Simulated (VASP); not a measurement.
# PbTe: how does this run end? (relaxation of the atoms)

PbTe, P1 (no. 1), 8 atoms in the cell. PBE, relaxation of the atoms; PAW potentials Pb_d, Te (PBE set).

INCAR:
```
ALGO = Normal ; EDIFF = 1E-6
EDIFFG = -0.02 ; ENCUT = 300
ISIF = 2 ; ISMEAR = 0
KPAR = 8 ; LASPH = T
LCHARG = F ; LREAL = F
LWAVE = F ; NELM = 100
NSW = 150 ; PREC = Normal
SIGMA = 0.05
```

KPOINTS:
```
k-points
0
Gamma
  3 3 3
```

POSCAR:
```
TePb
1.0
   -4.0022870000      4.0022870000      4.0022870000
    4.0022870000     -4.0022870000      4.0022870000
    4.0022870000      4.0022870000     -4.0022870000
Pb Te
4 4
Direct
    0.0043690000      0.0063570000      0.0091780000
    0.5060970000      0.4930900000     -0.0043680000
    0.5025820000     -0.0009870000      0.4994580000
   -0.0006250000      0.5077830000      0.5018670000
    0.4888140000      0.4899580000      0.4912910000
   -0.0077900000      0.0031570000      0.5046020000
   -0.0077580000      0.4938080000     -0.0099180000
    0.5143110000      0.0068330000      0.0078900000
```

Commands:
```
cat potpaw_PBE.64/Pb_d/POTCAR potpaw_PBE.64/Te/POTCAR > POTCAR
mpirun -np 8 vasp_std > vasp.out
```

## Answer

VASP stops with «Fatal error! IBRION=0, but no entry for POTIM on file INCAR. MUST be specified!».

Cause: no relaxation method typed, so the run becomes molecular dynamics without a time step. With NSW above 0 IBRION defaults to 0, molecular dynamics, which needs POTIM.

Changes that mend it:
```
+ IBRION = 2
+ POTIM = 0.5
```
